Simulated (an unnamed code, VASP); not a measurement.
**Two plane-wave programs on CuO**

File INCAR:

```
PREC = Accurate
ENCUT = 520
EDIFF = 1E-7
ISMEAR = 0
SIGMA = 0.15
LREAL = F
LASPH = T
NELM = 80
ALGO = Normal
ISIF = 2
LWAVE = F
LCHARG = T
GGA = PE
LELF = T
LVHAR = T
NBANDS = 16
```

KPOINTS

```
regular mesh
0
Gamma
  20 20 20
```

The input POSCAR:

```
CuO
1.0
    0.0000000000      2.2223880000      2.1165600000
    2.2223880000      0.0000000000      2.1165600000
    2.2223880000      2.2223880000      0.0000000000
Cu O
1 1
Direct
    0.0000000000      0.0000000000      0.0000000000
    0.5000000000      0.5000000000      0.5000000000
```

Input for the unnamed code:

```yaml
crystal:
  lattice:
    - [0.0, 2.222388, 2.11656]
    - [2.222388, 0.0, 2.11656]
    - [2.222388, 2.222388, 0.0]
  atoms:
    - { symbol: Cu, position: [0.0, 0.0, 0.0] }
    - { symbol: O, position: [0.5, 0.5, 0.5] }
basis:
  ecutwfc: 420
kpoints:
  mp_grid: { grid: [20, 20, 20] }
hamiltonian:
  xc: pbe
scf:
  occupations: { method: gaussian, width: 0.15 }
output:
  forces: true
  stress: true
  eigenvalues: true
```

Change from the starting cell: strain +0.050 along x and y, +0.000 along z, atoms carried along.

Alike in both runs: task single point; functional PBE; k mesh 20 × 20 × 20; occupations gaussian, width 0.15 eV; no spin polarisation.

|  | VASP | unnamed code |
| --- | --- | --- |
| version | VASP 6.6.1 | unnamed code |
| potentials or method | VASP PAW PBE potentials, release 64 (Cu, O) | scalar-relativistic, plane waves, PAW |
| plane-wave cutoff (eV) | 520 | 420 |
| valence electrons in the cell | 17 | 25 |

```csv
,VASP,unnamed code,unnamed code less VASP
gap on the k mesh at the Fermi level (eV),none,none,-
pressure (GPa),-12.2,-12.4,-0.14
largest component of the traceless stress (GPa),0.22,0.42,+0.203
```

A gap of «none» marks a metal or a gap that the smearing closes. The two sets of potentials don't hold the same shells in valence.

Caveats: an odd number of electrons without spin polarisation forces a metal; a magnetic or distorted state may lie lower; the run has no spin polarisation; semilocal functionals often make such compounds metallic where correlation or magnetic order opens a gap, which also shifts bond lengths.
